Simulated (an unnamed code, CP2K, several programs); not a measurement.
Energy against volume for YZnPO (R-3m) from a database of computed structures, at fixed shape and fractional coordinates, computed by several methods (PBE and r2SCAN, where shown, with plane waves in the unnamed code); the cell shown is that of r2SCAN. With free coordinates or axes held, a curve is too stiff, and on another method's shape its minimum isn't the method's own volume. Space group R-3m (No. 166), trigonal; conventional cell a = 3.875 Å, c = 30.293 Å, 16.42 Å³ an atom. Y is surrounded by 4 O at 2.25–2.31 Å and 3 P at 3.00 Å; Zn is surrounded by 4 P at 2.36–2.54 Å; P is surrounded by 4 Zn at 2.36–2.54 Å and 3 Y at 3.00 Å; O is surrounded by 4 Y at 2.25–2.31 Å. No spin polarisation and no zero-point or thermal motion. Energies count from each curve's lowest point; fits are third-order Birch-Murnaghan.

```cif
data_structure
_symmetry_space_group_name_H-M 'R-3m:H'
_symmetry_Int_Tables_number 166
_cell_length_a 3.8752
_cell_length_b 3.8752
_cell_length_c 30.2933
_cell_angle_alpha 90.000
_cell_angle_beta 90.000
_cell_angle_gamma 120.000
_cell_volume 393.98
loop_
_atom_site_label
_atom_site_type_symbol
_atom_site_symmetry_multiplicity
_atom_site_Wyckoff_symbol
_atom_site_fract_x
_atom_site_fract_y
_atom_site_fract_z
_atom_site_occupancy
Y1 Y 6 c 0.33333 0.66667 0.04637 1
Zn1 Zn 6 c 0.00000 0.00000 0.19624 1
P1 P 6 c 0.66667 0.33333 0.22107 1
O1 O 6 c 0.00000 0.00000 0.30546 1
```

light PBE (260 eV, its own mesh), on the shape of the cell shown:
```
V (Å³/atom)  E (meV/atom)
     15.102         70.51
     15.759         30.51
     16.416          6.06
     17.072          0.00
     17.729         20.20
     18.386         48.68
```
The points scatter about a smooth fit, as a low cutoff and a light mesh can make them, so no fit is quoted.

**Question.** PBE/SZV (CP2K), on the shape of the cell shown, gives
```tsv
V (Å³/atom)	E (meV/atom)
14.446	172.90
15.431	53.35
16.416	1.61
17.401	0.00
18.386	38.76
```
What equilibrium volume and bulk modulus follow?

**Answer.** V₀ = 16.92 Å³ an atom and B₀ = 124 GPa.

PBE/DZVP (CP2K), on the shape of the cell shown:
```
V (Å³/atom)  E (meV/atom)
     14.446        137.76
     15.431         39.22
     16.416          0.00
     17.401          4.82
     18.386         45.62
```
V₀ = 16.76 Å³ an atom and B₀ = 114 GPa.

**Question.** r2SCAN, on the shape of its own relaxed cell, gives
```tsv
V (Å³/atom)	E (meV/atom)
15.431	24.47
15.923	5.82
16.416	0.00
16.908	5.15
17.401	19.68
```
What equilibrium volume and bulk modulus follow?

**Answer.** V₀ = 16.42 Å³ an atom and B₀ = 119 GPa.

PBE, on the shape of its own relaxed cell:
```csv
V (Å³/atom),E (meV/atom)
15.671,22.78
16.171,5.38
16.671,0.00
17.171,4.86
17.671,18.49
```
V₀ = 16.67 Å³ an atom and B₀ = 109 GPa.

Wall-clock times with 8 atoms in the input, where recorded: PBE single point in the unnamed code (11 runs), 1.6 to 7.1 s each; r2SCAN single point in the unnamed code (5 runs), 15 to 17 s each. They ran on 2 threads of Arm Neoverse V1. The hosts were shared with other jobs. The unnamed code was a development build.
